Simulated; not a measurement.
**Tuning gaps by epitaxial strain**

Plane-wave DFT, r2SCAN, scalar-relativistic PAW potentials, cutoff 500 eV, no spin-orbit coupling; no spin polarisation. Equal strain along a and b of the conventional cell, c and the atoms relaxed; gaps sought over the whole zone. A star marks a structure that wasn't matched here to a measured phase, so it may never have been made and needn't be stable; unstarred phases aren't always the most stable ones.

| crystal | strain: gap (eV) |
| --- | --- |
| ZnO (P6_3mc) | -6.0 %: 1.122; -4.0 %: 1.172; -2.0 %: 1.211; +0.0 %: 1.238; +2.0 %: 1.252; +4.0 %: 1.260; +6.0 %: 1.283 |
| HfO₂ (P4_2/mnm)* | -6.0 %: 4.478; -4.0 %: 4.613; -2.0 %: 4.654; +0.0 %: 4.531; +2.0 %: 4.394; +4.0 %: 4.303; +6.0 %: 4.272 |
| AlN (P6_3mc) | -4.5 %: 5.313; -3.0 %: 5.296; -1.5 %: 5.201; +0.0 %: 4.880; +1.5 %: 4.560; +3.0 %: 4.248; +4.5 %: 3.950 |
| SnO₂ (P4_2/mnm) | -6.0 %: 2.406; -4.0 %: 2.196; -2.0 %: 1.980; +0.0 %: 1.768; +2.0 %: 1.577; +4.0 %: 1.424; +6.0 %: 1.321 |

Task: What are the slopes on either side of zero strain, and why can they differ?

Result: ZnO (P6_3mc) +14 and +7; HfO₂ (P4_2/mnm)* -62 and -69; AlN (P6_3mc) -214 and -213; SnO₂ (P4_2/mnm) -106 and -96 meV per % (over the first step on the compressive side, then on the tensile side; a positive slope means the gap grows as the plane is stretched). No slope drops markedly, so one pair of band edges probably holds through zero strain, and what differs is curvature. Relaxations kept the strained cell's symmetry, so distortions at large strain weren't sought, and coherent films seldom hold more than 2 to 3 %. The slope of one pair of band edges is as a rule more reliable than the Kohn–Sham gap, while the strain at which pairs cross shifts with the functional.

Spin-orbit coupling, left out, matters for the members with heavy elements.

Cost: about 53 core-minutes for the runs cited, on Intel Xeon Platinum 8259CL (Skylake/Cascade Lake), Intel Xeon Processor @ 2.50GHz (Skylake/Cascade Lake), Arm Neoverse V1 (shared hosts).